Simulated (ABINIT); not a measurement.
The system is NaTiO2.

```
CELL_PARAMETERS angstrom
1.50659 0.86983 5.39905
-1.50659 0.86983 5.39905
0.00000 -1.73966 5.39905
ATOMIC_POSITIONS crystal
Ti 0.50000 0.50000 0.50000
Na 0.00000 0.00000 0.00000
O 0.23620 0.23620 0.23620
O 0.76380 0.76380 0.76380
```

The cell comes from a database or a generator and needn't be the stable form of this composition.

* Program: ABINIT 10.8.3 (patched build)
* Task: relaxation of cell and atoms
* Functional: PBEsol
* Potentials or basis: JTH PAW PBE v2.0
* Cutoff: 1088 eV
* k mesh: 5 × 5 × 5
* Occupations: fermi-dirac, width 0.05 eV
* Spin: no spin polarisation

At the start: pressure -2.9 GPa; volume 10.61 Å³/atom.

Task: How do energy, volume and symmetry change on relaxing?

Result: Over 10 steps the energy falls by 5.2 meV/atom and the volume is 10.46 Å³/atom (-1.5 %); space group R-3m (No. 166, to 0.05 Å).

The path:
| step | energy change (eV) | largest force (eV/Å) | pressure (GPa) | volume (Å³) |
| --- | --- | --- | --- | --- |
| 1 | 0.0000 | 0.1549 | -2.90 | 42.45 |
| 2 | -0.0103 | 0.0590 | -1.34 | 42.08 |
| 3 | -0.0183 | 0.0592 | 0.91 | 41.57 |
| 4 | -0.0197 | 0.0387 | 0.82 | 41.59 |
| 5 | -0.0208 | 0.0256 | 0.16 | 41.74 |
| 6 | -0.0209 | 0.0280 | 0.05 | 41.77 |
| 7 | -0.0209 | 0.0223 | -0.05 | 41.81 |
| 8 | -0.0209 | 0.0108 | -0.07 | 41.83 |
| 9 | -0.0209 | 0.0018 | -0.03 | 41.83 |
| 10 | -0.0209 | 0.0001 | 0.00 | 41.83 |

Final structure:
```cif
data_structure
_symmetry_space_group_name_H-M 'P 1'
_symmetry_Int_Tables_number 1
_cell_length_a 5.7399
_cell_length_b 5.7399
_cell_length_c 5.7399
_cell_angle_alpha 29.980
_cell_angle_beta 29.980
_cell_angle_gamma 29.980
_cell_volume 41.83
loop_
_atom_site_label
_atom_site_type_symbol
_atom_site_fract_x
_atom_site_fract_y
_atom_site_fract_z
_atom_site_occupancy
Ti1 Ti 0.50000 0.50000 0.50000 1
Na1 Na 0.00000 0.00000 0.00000 1
O1 O 0.23589 0.23589 0.23589 1
O2 O 0.76411 0.76411 0.76411 1
```

Caveat: the k mesh is coarse (spacing up to 0.49 Å⁻¹), so the values aren't converged; the PAW data sets were made with another functional, which shifts forces and pressure a little; an odd number of electrons without spin polarisation forces a metal; a magnetic or distorted state may lie lower.

Timing: the PBEsol cell relaxation behind this (4 atoms in its input) took 29 min of wall time on one thread of Arm Neoverse V2. Command: `abinit run.abi > log 2>&1`. The host was shared with other jobs, which can slow a run.
